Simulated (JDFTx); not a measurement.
Runs of JDFTx 1.7.0 (patched build) on CuI (Marshite). The structure is cubic, space group F-43m (No. 216). The conventional cell has a = 6.063 Å, b = 6.063 Å, c = 6.063 Å, α = 90.00°, β = 90.00°, γ = 90.00°. Around I (site symmetry -43m) lie 4 Cu at 2.63 Å. Around Cu (site symmetry -43m) lie 4 I at 2.63 Å. 

```csv
task,level,potentials or basis,cutoff (eV),max SCF steps,SCF threshold on the energy,solver of the electrons,further solve for the empty bands,band ratio of the Davidson solver,gap on the mesh (eV)
single point,PBE,PseudoDojo-SR-PBE-0.5-standard,1252,100,1e-09 Ha,scf,yes,-,1.09
single point,PBEsol,PseudoDojo-SR-PBEsol-0.4.1-standard,1252,100,1e-09 Ha,scf,yes,-,0.98
single point,LDA,PseudoDojo-SR-LDA-0.4.1-standard,1143,100,1e-09 Ha,scf,yes,-,(a)
single point,PBEsol,PseudoDojo-SR-PBEsol-0.4.1-standard with smoothed tails,1252,100,1e-09 Ha,scf,yes,-,0.98
```

Alike in all rows: no spin polarisation; cell as given; k mesh 8 × 8 × 8; smearing fermi-dirac 0.05 eV.

**Question.** Fill in the values left out.

**Answer.** (a) 0.91.

Caveats: spin-orbit coupling is left out, which moves the levels of the heavy elements.

A k mesh can miss the band edges, and the runs leave out spin-orbit coupling on I.

Not every run made on this cell is shown here.

Wall-clock times with 2 atoms in the input: LDA single point, 2.6 min; PBEsol single point (2 runs), 2.9 to 3.3 min each; PBE single point, 4.3 min. They ran on one thread of Arm Neoverse V1 or Intel Xeon Platinum 8375C (Ice Lake). Launch command: `jdftx -c 1 -i CuI.in -o CuI.out`. Each time covers all that its run computed. The hosts were shared with other jobs.
